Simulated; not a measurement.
# LuAs (Fm-3m): settings compared

One crystal, LuAs, is run at these levels: PBE, LDA; tasks: single point, relaxation of cell and atoms.

All numbers are computed with an electronic-structure code; they aren't measurements. Logs are shortened: lines on timing, memory, paths and dates and some standing lists are left out, and cuts for length are marked.

### Step 1. The structure

Symmetry: Fm-3m, No. 225, cubic system. Conventional cell: a = 5.676 Å, b = 5.676 Å, c = 5.676 Å, α = 90.00°, β = 90.00°, γ = 90.00°. Lu (site symmetry m-3m) has 6 As at 2.84 Å as nearest neighbours. Around As (site symmetry m-3m) lie 6 Lu at 2.84 Å.

The cell is a database's computed one.

### Step 2. Single point, PBE

File input.yaml:

```yaml
crystal:
  lattice:
    - [0.0, 2.838190747, 2.838190747]
    - [2.838190747, 0.0, 2.838190747]
    - [2.838190747, 2.838190747, 0.0]
  atoms:
    - { symbol: Lu, position: [0.5, 0.5, 0.5] }
    - { symbol: As, position: [0.0, 0.0, 0.0] }
kpoints:
  mp_grid: { grid: [8, 8, 8] }
scf:
  occupations: { method: gaussian, width: 0.019 }
hamiltonian:
  xc: pbe
  pseudopotentials: { kind: all_electron, lapw: { basis_error: 0.001 } }
output:
  forces: true
  stress: true
  eigenvalues: true
```

Potentials or basis: all-electron LAPW, scalar-relativistic.

The run is started by

```
$ dft run input.yaml --threads 1 --pin off --max-ram 3072MiB --backend cpu --events-out ev --progress --plain --runs-dir out
```

Standard output:

```text
Warning: RAYON_NUM_THREADS=1 ignored (pool sized by the plan → 1); use --threads N
LAPW: plane waves up to 8.008 Å⁻¹, error target 1.0e-3 eV per atom; small_component_spin mean_spin; As in spheres of 1.336 Å, 23 of its electrons in bands, Dirac shells []; Lu in spheres of 1.502 Å, 35 of its electrons in bands, Dirac shells [] (how accurate: hamiltonian.pseudopotentials.lapw.basis_error, Limitations)
Engine: dft, aarch64-unknown-linux-gnu
Pseudopotentials: kind: all_electron
Pseudopotential: Lu, LAPW, valence charge 35, lapw/all_electron/scalar/gaussian/Lu, Koelling and Harmon's equation, gaussian nucleus
Pseudopotential: As, LAPW, valence charge 23, lapw/all_electron/scalar/gaussian/As, Koelling and Harmon's equation, gaussian nucleus
Functional definition: PBE
  parameter kappa = 0.804
  parameter beta = 0.06672455060314922
  exchange = pbe_x(kappa = kappa, mu = beta*pi^2/3)
  correlation = pbe_c(beta = beta)
Crystal: 2 atoms, lattice volume = 45.725 Å³
Basis set: ecut = 244.34537456027238 eV, 411 PW (Γ), exchange–correlation at level 2
Bands: 35, of which v1, the nominal top of the filled ones, is band 29 counted from 1 (28 counted from 0)
Symmetry: 48 space group operations
Space group: Fm-3m (ITA 225), of the structure as read, at distance tolerance 3.6e-5 Å
k-points: 29 of 512
Non-local potential: Lu, projectors of the file, none
Non-local potential: As, projectors of the file, none
Initial density: superposition of atomic densities (chi_scale 0.1, normalization cell, long waves kept (reshape's long-wave potential 0.00 eV rms))
Initial wavefunctions: plane waves of lowest kinetic energy (no species holds an atomic orbital)
Functional: x = pbe(κ = 0.804, μ = 0.2195149727645171), c = pbe(β = 0.06672455060314922)
iter 1 solved again at ethr=1.90e-3 eV; its pass at ethr=1.00e-1 eV (dr2=1.10e0 eV) is discarded
SCF iter   1: F=—  HF=-457770.209575 eV  |F-HF|=—  |Δ(HF+E_count)|=         —  Δρ=3.45e-2  dr2=1.10e0  ethr=1.90e-3  ⟨swp⟩=2.0  Hψ=6265  notcnv=0
preconditioner: auto → none  [insulator: Δε(μ)=0.228 eV  Ē_g=13.303 eV  σ=0.019 eV  W_gap=1.00  n_scr=14 (ndim 8)  ℏωp=29.1 eV  f_vac=0.000  D(μ)=0.00/eV (n_scr^D=0)  ε∞_Penn≈5.8]
iter 2 solved again at ethr=2.30e-5 eV; its pass at ethr=1.90e-3 eV (dr2=1.34e-2 eV) is discarded
SCF iter   2: F=—  HF=-457769.930571 eV  |F-HF|=—  |Δ(HF+E_count)|=   2.79e-1  Δρ=7.12e-3  dr2=1.34e-2  ethr=2.30e-5  ⟨swp⟩=2.0  Hψ=5430  notcnv=0
SCF iter   3: F=—  HF=-457769.861104 eV  |F-HF|=—  |Δ(HF+E_count)|=   6.95e-2  Δρ=5.62e-3  dr2=1.93e-2  ethr=2.30e-5  ⟨swp⟩=3.0  Hψ=3463  notcnv=0
SCF iter   4: F=—  HF=-457769.850028 eV  |F-HF|=—  |Δ(HF+E_count)|=         —  Δρ=3.27e-3  dr2=6.66e-3  ethr=2.30e-5  ⟨swp⟩=2.0  Hψ=3105  notcnv=0
the basis was enlarged: its passes take 135.0 KiB over the memory plan, 1 of 1 planned eigensolver slots
SCF iter   5: F=—  HF=-457769.850962 eV  |F-HF|=—  |Δ(HF+E_count)|=   9.34e-4  Δρ=7.53e-4  dr2=2.40e-4  ethr=1.15e-5  ⟨swp⟩=2.0  Hψ=3144  notcnv=0
SCF iter   6: F=—  HF=-457769.850973 eV  |F-HF|=—  |Δ(HF+E_count)|=   1.08e-5  Δρ=1.31e-4  dr2=5.62e-6  ethr=4.14e-7  ⟨swp⟩=2.1  Hψ=3040  notcnv=0
SCF iter   7: F=—  HF=-457769.850978 eV  |F-HF|=—  |Δ(HF+E_count)|=   5.74e-6  Δρ=1.04e-5  dr2=3.04e-8  ethr=9.69e-9  ⟨swp⟩=3.0  Hψ=3118  notcnv=0
SCF iter   8: F=-457769.850978 eV  HF=-457769.850978 eV  |F-HF|=1.05e-9  |Δ(HF+E_count)|=   3.03e-8  Δρ=2.37e-6  dr2=1.70e-9  ethr=5.24e-11  ⟨swp⟩=3.0  Hψ=3136  notcnv=0
SCF 1 converged in 8 iterations: F = -457769.850978 eV  dr2 = 1.70e-9
SCF converged after 8 iterations
Free energy (F): -457769.850978 eV
Harris-Foulkes:  -457769.850978 eV  (|F-HF|=1.05e-9)
Internal energy: -457769.850727 eV  (E = F + TS)
E sigma→0 (E₀):  -457769.850853 eV
Entropy (-TS):   -0.000251 eV (-0.126 meV/atom)
Fermi energy:    14.526615 eV
--- Per-component energies (eV) ---
  E_band       = -2873.876053
  E_kinetic    = 502407.915826
  E_xc         = -10493.325000
  E_electrostatic = -949684.441553  (all electrons and nuclei)
  E_smearing   = -0.000251  (= −TS)
  E_closure    = 0.000000  (closes the sum)
  E_atoms      = -457757.814556  (free atoms, spherical and without spin; not in F)
  Σ components = -457769.850978   (vs F -457769.850978, Δ=0.00e0)
  Basis errors (estimates in eV, not in F): energy 3.5e-4 per atom: plane waves 3.0e-4 (1.7e-4 summed), levels above the bands 0.0e0, relativity 5.6e-8, radial functions 4.8e-5, core shells 1.2e-6; eigenvalues (radial functions only) 1.7e-6; not estimated: angular momenta, meshes, grids; target (lapw.basis_error) 1.0e-3; muffin-tin radii As 1.336 Å, Lu 1.502 Å
--- Forces (eV/Å), atoms counted from 1 ---
  atom   1  Lu    -0.00000000     0.00000000     0.00000000
  atom   2  As     0.00000000     0.00000000     0.00000000
  max |Σ_I F_I| component: 3.18e-30 eV/Å
--- Stress (GPa, compression-positive) ---
        0.863212      -0.000000       0.000000
       -0.000000       0.863212      -0.000000
        0.000000      -0.000000       0.863212
  P = ⅓ Tr σ = 0.8632 GPa (8.632 kbar)
--- Band table (eV; the first three rows and the last of 29) ---
  k-point 0: bands = ["-172.1892", "-172.1892", "-172.1892", "-172.1780", "-172.1780", "-169.4970", "-112.8689", "-112.8689", "-112.8689", "-41.4381", "-19.9292", "-19.9292", "-19.9132", "-19.9132", "-19.9132", "-12.0898", "-12.0898", "-12.0898", "3.0431", "9.7393", "9.7393", "9.7393", "9.7751", "9.8203", "9.8203", "9.8203", "15.2527", "15.2527", "15.2527", "16.1563", "16.1563", "16.1563", "17.0486", "17.0486", "18.0086"]
  k-point 1: bands = ["-172.1892", "-172.1892", "-172.1892", "-172.1780", "-172.1780", "-169.4970", "-112.8689", "-112.8689", "-112.8689", "-41.4375", "-19.9295", "-19.9295", "-19.9132", "-19.9131", "-19.9131", "-12.1102", "-12.0909", "-12.0909", "3.2359", "9.7338", "9.7472", "9.7472", "9.7780", "9.8155", "9.8155", "9.8205", "13.7170", "14.4016", "14.4016", "16.4966", "16.4966", "16.5238", "18.1083", "18.1083", "19.2836"]
  k-point 2: bands = ["-172.1892", "-172.1892", "-172.1892", "-172.1780", "-172.1780", "-169.4970", "-112.8689", "-112.8689", "-112.8689", "-41.4363", "-19.9302", "-19.9302", "-19.9131", "-19.9127", "-19.9127", "-12.1587", "-12.0935", "-12.0935", "3.7592", "9.7188", "9.7686", "9.7686", "9.7853", "9.8047", "9.8047", "9.8210", "11.7952", "13.3989", "13.3989", "16.7931", "17.2032", "17.2032", "19.9584", "19.9584", "21.0595"]
  k-point 28: bands = ["-172.1892", "-172.1892", "-172.1892", "-172.1780", "-172.1780", "-169.4970", "-112.8689", "-112.8689", "-112.8689", "-41.4334", "-19.9301", "-19.9286", "-19.9126", "-19.9126", "-19.9113", "-12.1696", "-12.1696", "-12.1355", "4.6247", "9.7592", "9.7822", "9.7822", "9.8010", "9.8010", "9.8068", "9.8215", "11.8481", "11.8481", "11.9153", "17.6758", "17.6758", "17.9820", "19.7317", "19.9988", "23.7149"]
```

Wall time 8.6 s (1 thread of Arm Neoverse V2, shared host); peak memory 0.32 GiB.

Results:

```
Free energy            : -457769.8510 eV
Pressure               : 0.9 GPa
Band gap on the k mesh : none (metal or under the smearing width)
```

Levels at points of the mesh, in eV from the Fermi level:
```csv
k point,band 25,band 26,band 27,band 28,band 29,band 30,band 31,band 32,band 33,band 34
"(0.00, 0.00, 0.00)",-4.71,-4.71,0.73,0.73,0.73,1.63,1.63,1.63,2.52,2.52
"(0.00, 0.00, -0.50)",-4.72,-4.70,-4.69,-2.01,-2.01,3.85,4.30,4.30,4.33,7.41
"(0.00, -0.50, -0.50)",-4.72,-4.72,-3.20,-0.77,-0.77,-0.40,2.98,3.70,5.19,5.19
```

### Step 3. Relaxation of cell and atoms, LDA

input.yaml: that of step 2 with these lines changed.

```diff
@@ -11,5 +11,5 @@
 scf:
-  occupations: { method: gaussian, width: 0.019 }
+  occupations: { method: fermi_dirac, width: 0.05 }
 hamiltonian:
-  xc: pbe
+  xc: lda
   pseudopotentials: { kind: all_electron, lapw: { basis_error: 0.001 } }
@@ -18,2 +18,5 @@
   stress: true
-  eigenvalues: true
+relax:
+  f_tol: 0.01
+  max_steps: 60
+  cell: {}
```

Potentials or basis: all-electron LAPW, scalar-relativistic.

The run is started by

```
$ dft run input.yaml --threads 1 --pin off --max-ram 3072MiB --backend cpu --events-out ev --progress --plain --runs-dir out
```

It took 31 s on 1 thread of Arm Neoverse V2, shared host; peak memory 0.33 GiB.

The run converged. Its results:

* Free energy: -457448.3822 eV
* Relaxed volume: 21.36 Å³/atom
* Relaxed cell: a = 3.924 Å, b = 3.924 Å, c = 3.924 Å, α = 60.00°, β = 60.00°, γ = 60.00°
* Space group after relaxing (to 0.05 Å): Fm-3m (No. 225)
* Energy gained by relaxing: 27.5 meV/atom
* Ionic steps: 4
* Pressure after relaxing: 0.0 GPa

The path:
| step | energy change (eV) | largest force (eV/Å) | volume (Å³) |
| --- | --- | --- | --- |
| 1 | 0.0000 | 0.0000 | 45.73 |
| 2 | -0.0544 | 0.0000 | 43.03 |
| 3 | -0.0551 | 0.0000 | 42.73 |
| 4 | -0.0551 | 0.0000 | 42.73 |

Final structure:
```
CELL_PARAMETERS angstrom
0.00000 2.77475 2.77475
2.77475 0.00000 2.77475
2.77475 2.77475 0.00000
ATOMIC_POSITIONS crystal
Lu 0.50000 0.50000 0.50000
As 0.00000 0.00000 0.00000
```
